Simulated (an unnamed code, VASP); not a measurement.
MgTe in VASP and in the unnamed code

```
Te Mg
1.0
     4.52000    0.00000    0.00000
    -2.26000    3.91443    0.00000
     0.00000    0.00000    7.33000
Te Mg
2 2
Direct
  0.66667 0.33333 0.88500
  0.33333 0.66667 0.38500
  0.66667 0.33333 0.50000
  0.33333 0.66667 0.00000
```

Alike in both runs: task band structure; functional r2SCANh; k mesh 4 × 4 × 2; occupations fermi-dirac, width 0.05 eV; no spin polarisation.

|  | VASP | unnamed code |
| --- | --- | --- |
| version | VASP 6.6.1 | unnamed code |
| potentials or method | VASP PAW PBE potentials, release 64 (Te, Mg) | unnamed-code PAW |
| plane-wave cutoff (eV) | 520 | 500 |
| valence electrons in the cell | 16 | 52 |

|  | VASP | unnamed code | unnamed code less VASP |
| --- | --- | --- | --- |
| gap on the k mesh at the Fermi level (eV) | 3.72 | 3.75 | +0.035 |
| least direct gap on the mesh (eV) | 3.72 | 3.75 | +0.035 |
| gap along the band path (eV) | 3.72 | 3.75 | +0.035 |
| pressure (GPa) | 1.4 | 1.6 | +0.18 |
| largest component of the traceless stress (GPa) | 0.99 | 0.97 | -0.021 |
| rms of the force components (eV/Å) | 0.138 | 0.138 | -0.0003 |

Atom by atom the forces differ by 0.000 eV/Å (rms over components). The two sets of potentials don't hold the same shells in valence.

Caveats: the k mesh is coarse (spacing up to 0.43 Å⁻¹), so the values aren't converged, least of all with exact exchange; spin-orbit coupling is left out, which moves the levels of the heavy elements; the PAW data sets were made with another functional, which shifts forces and pressure a little (VASP); the PAW data sets come from PBE, with cores solved anew for the run's functional, which leaves a small shift of forces and pressure (unnamed code); the thresholds are loose for stress (unnamed code).

How long it took:

- unnamed code: 39 s of wall time on 1 NVIDIA H100 GPU, with 2 threads of an AMD EPYC 7R13 (Zen 3).

Each time is that of a single run on a host shared with other jobs, which can slow it. A time includes anything else that the run computed. The unnamed code was a development build. These times show the scale of the cost.
